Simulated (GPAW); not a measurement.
Wanted: an ASE script for a GPAW 26.7.0 run.

| Property | Result |
| --- | --- |
| Task | band structure |
| Functional | PBEsol |
| Potentials or basis | PAW data sets generated in the run's folder for this functional |
| Cutoff | 600 eV |
| Basis | pw |
| k mesh | 6 × 6 × 3 |
| Occupations | fermi-dirac, width 0.05 eV |
| Spin | no spin polarisation |
| Maxiter | 150 |
| Band path | GMKGALHA,LM,KH |
| Band points | 100 |

Crystal: InP.

```
In P
1.0
     4.16811    0.00000    0.00000
    -2.08406    3.60969    0.00000
     0.00000    0.00000    6.83999
In P
2 2
Cartesian
  0.0000 2.4065 0.0013
  2.0841 1.2032 3.4213
  0.0000 2.4065 2.5637
  2.0841 1.2032 5.9837
```

Measurements of this composition are mostly on another form, of space group No. 216.

One way to write it, as run:

run.py

```python
from ase import Atoms
from ase.dft.bandgap import bandgap
from ase.io import write
from ase.units import GPa
from gpaw import GPAW, PW, setup_paths

setup_paths.insert(0, '.')

atoms = Atoms(['In', 'In', 'P', 'P'],
              cell=[[4.1681106533, 0.0, 0.0],
                    [-2.0840553266, 3.6096897115, 0.0],
                    [0.0, 0.0, 6.83999007]],
              scaled_positions=[[0.3333333333, 0.6666666667, 0.00019625],
                                [0.6666666667, 0.3333333333, 0.50019625],
                                [0.3333333333, 0.6666666667, 0.37480475],
                                [0.6666666667, 0.3333333333, 0.87480475]],
              pbc=True)

calc = GPAW(mode=PW(600),
            xc='PBEsol',
            kpts={'size': (6, 6, 3), 'gamma': True},
            occupations={'name': 'fermi-dirac', 'width': 0.05},
            nbands=31,
            convergence={'density': 1e-05, 'energy': 1e-05},
            maxiter=150,
            txt='gpaw.txt')
atoms.calc = calc
energy = atoms.get_potential_energy()
forces = atoms.get_forces()
stress = atoms.get_stress()
calc.write('gs.gpw')
write('result.traj', atoms)
print(f'Energy: {energy:.6f} eV')
print('Forces (eV/A):')
print(forces.round(4))
print('Stress (GPa):', (stress / GPa).round(3))
print('Fermi level:', round(calc.get_fermi_level(), 4), 'eV')
print(f'Gap: {bandgap(calc)[0]:.4f} eV, direct: {bandgap(calc, direct=True)[0]:.4f} eV')

path = atoms.cell.bandpath('GMKGALHA,LM,KH', npoints=100, eps=1e-4)
bs_calc = calc.fixed_density(kpts=path, symmetry='off', nbands=51,
                             convergence={'bands': 'CBM+6.0', 'eigenstates': 1e-6}, txt='bands.txt')
bs = bs_calc.band_structure()
bs.write('bs.json')
print(f'Gap on the path: {bandgap(bs_calc)[0]:.4f} eV')
```

Potentials or basis: PAW data sets generated in the run's folder for this functional, pw.

The run is started by

```sh
$ gpaw-setup -f PBEsol In P
$ OMP_NUM_THREADS=1 python run.py
```

It gave:

```
Pressure                : -1.1 GPa
Band gap on the k mesh  : 0.55 eV, direct
Band gap along the path : 0.55 eV, direct
```

Caveat: spin-orbit coupling is left out, which moves the levels of the heavy elements.

Wall time 3.5 min on 1 thread of Intel(R) Xeon(R) Platinum 8375C CPU @ 2.90GHz (Ice Lake), on a shared host, peak memory 0.59 GiB.
